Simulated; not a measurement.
**TlSbTe2 under several functionals and dispersion corrections (calculated)**

Starting cell:

```cif
data_structure
_symmetry_space_group_name_H-M 'P 1'
_symmetry_Int_Tables_number 1
_cell_length_a 8.1302
_cell_length_b 8.1302
_cell_length_c 8.1302
_cell_angle_alpha 31.692
_cell_angle_beta 31.692
_cell_angle_gamma 31.692
_cell_volume 131.72
loop_
_atom_site_label
_atom_site_type_symbol
_atom_site_fract_x
_atom_site_fract_y
_atom_site_fract_z
_atom_site_occupancy
Tl1 Tl 0.00000 0.00000 0.00000 1
Sb1 Sb 0.50000 0.50000 0.50000 1
Te1 Te 0.24078 0.24078 0.24078 1
Te2 Te 0.75922 0.75922 0.75922 1
```

Plane waves and PAW, scalar-relativistic (no spin–orbit coupling), 6×6×6 k-mesh. No spin polarisation. In the setting of the table the starting cell (space group R-3m) has 8.130 × 8.130 × 8.130 Å, angles 31.7 / 31.7 / 31.7°. Each functional was followed to zero pressure with shape and atoms relaxed, then fitted over four more volumes within ±4 % of it.

Task: What cell, stiffness and gap does each give?

Result: 
```json
{"functional": "RPBE", "V0 (Å³/atom)": "36.65", "cell": "8.583 × 8.583 × 8.583 Å, angles 30.8 / 30.8 / 30.8°", "B0 (GPa)": "24", "B′ from the pressures": "–", "gap on the mesh": "0.37 eV", "cutoff (eV)": "420"}
{"functional": "revPBE + D3(BJ)", "V0 (Å³/atom)": "32.21", "cell": "8.122 × 8.122 × 8.122 Å, angles 31.4 / 31.4 / 31.4°", "B0 (GPa)": "36", "B′ from the pressures": "–", "gap on the mesh": "0.03 eV", "cutoff (eV)": "420"}
```

The volumes span 13.8 %, from revPBE + D3(BJ) to RPBE; the larger cell is the softer one (24 against 36 GPa). B′ is left blank where a third-order fit to these five points leaves it in doubt. Of 5 runs of this kind 3 are left out: 3 are in doubt (a loose fit, a gap or moment that comes and goes along the fit, no cell at zero pressure, a state that may not be the lowest or a known fault).

Caveats: a switch of the dispersion coefficients is near (revPBE + D3(BJ)); gaps at these levels are rough, and mostly too small.

Points behind the fit for revPBE + D3(BJ):

```
V (Å³/atom)  E − Emin (meV/atom)  P (GPa)
     30.928                 6.24     1.63
     31.572                 1.49     0.77
     32.216                 0.00     0.00
     32.861                 1.39    -0.68
     33.505                 5.27    -1.25
```

Run times: 12 of the runs behind this (inputs of 4 atoms) took 8.1 to 21 s of wall time each (median 11 s), on 4 threads of Arm Neoverse V1. Launch command: `dft run input.yaml --threads 4 --pin off --max-ram 8192MiB --backend cpu --events-out ev --progress --plain --runs-dir out`. The hosts were shared, so the times are rough. The program was a development build.
